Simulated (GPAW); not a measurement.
Set up this calculation in GPAW 26.7.0, as an ASE script.

```yaml
Task: equation of state
Functional: optB88-vdW
Potentials_or_basis: GPAW PAW data sets (gpaw-data 1.2.1)
Cutoff: 600 eV
Basis: pw
k_mesh: 7 × 7 × 7
Occupations: fermi-dirac, width 0.05 eV
Spin: no spin polarisation
Maxiter: 150
older_calculator_legacy_gpaw: yes
Eos_scales: "[0.94, 0.96, 0.98, 1.0, 1.02, 1.04, 1.06]"
```

The structure of InPd lies in InPd.xyz:

```xyz
2
Lattice="3.2718847800 0.0000000000 0.0000000000 0.0000000000 3.2718847800 0.0000000000 0.0000000000 0.0000000000 3.2718847800" Properties=species:S:1:pos:R:3 pbc="T T T"
In     0.0000000000      0.0000000000      0.0000000000
Pd     1.6359423900      1.6359423900      1.6359423900
```

The cell comes from a database or a generator and needn't be the stable form of this composition.

These files were run (other wordings do the same):

run.py

```python
from ase.eos import EquationOfState
from ase.io import Trajectory, read
from ase.units import GPa
from gpaw import GPAW, PW

atoms = read('InPd.xyz')

traj = Trajectory('eos.traj', 'w')
volumes, energies = [], []
for x in [0.94, 0.96, 0.98, 1.0, 1.02, 1.04, 1.06]:
    a = atoms.copy()
    a.set_cell(atoms.cell * x**(1 / 3), scale_atoms=True)
    calc = GPAW(mode=PW(600),
                xc={'name': 'optB88-vdW', 'backend': 'libvdwxc'},
                kpts={'size': (7, 7, 7), 'gamma': True},
                occupations={'name': 'fermi-dirac', 'width': 0.05},
                nbands=26,
                convergence={'density': 1e-05, 'energy': 1e-05},
                maxiter=150,
                legacy_gpaw=True,
                txt=f'eos-{x:.2f}.txt')
    a.calc = calc
    energies.append(a.get_potential_energy(force_consistent=True))
    volumes.append(a.get_volume())
    calc.write(f'eos-{x:.2f}.gpw')
    traj.write(a)
    print(f'{x:.2f} {volumes[-1]:10.4f} A^3 {energies[-1]:14.6f} eV', flush=True)

v0, e0, B = EquationOfState(volumes, energies, eos='birchmurnaghan').fit()
print(f'V0 = {v0:.4f} A^3, E0 = {e0:.6f} eV, B0 = {B / GPa:.2f} GPa')
```

Potentials or basis: GPAW PAW data sets (gpaw-data 1.2.1), pw.

Command:

```sh
$ OMP_NUM_THREADS=1 python run.py
```

It gave:

```yaml
Equilibrium_volume: "18.51 Å³/atom (rough: see the caveat)"
Bulk_modulus: 109 GPa (rough)
```

Caveat: the minimum lies near or beyond the end of the volumes run; the PAW data sets were made with another functional, which shifts forces and pressure a little.

It took 69 s on 1 thread of Intel(R) Xeon(R) Platinum 8259CL CPU @ 2.50GHz (Skylake/Cascade Lake), on a shared host, peak memory 0.2 GiB.
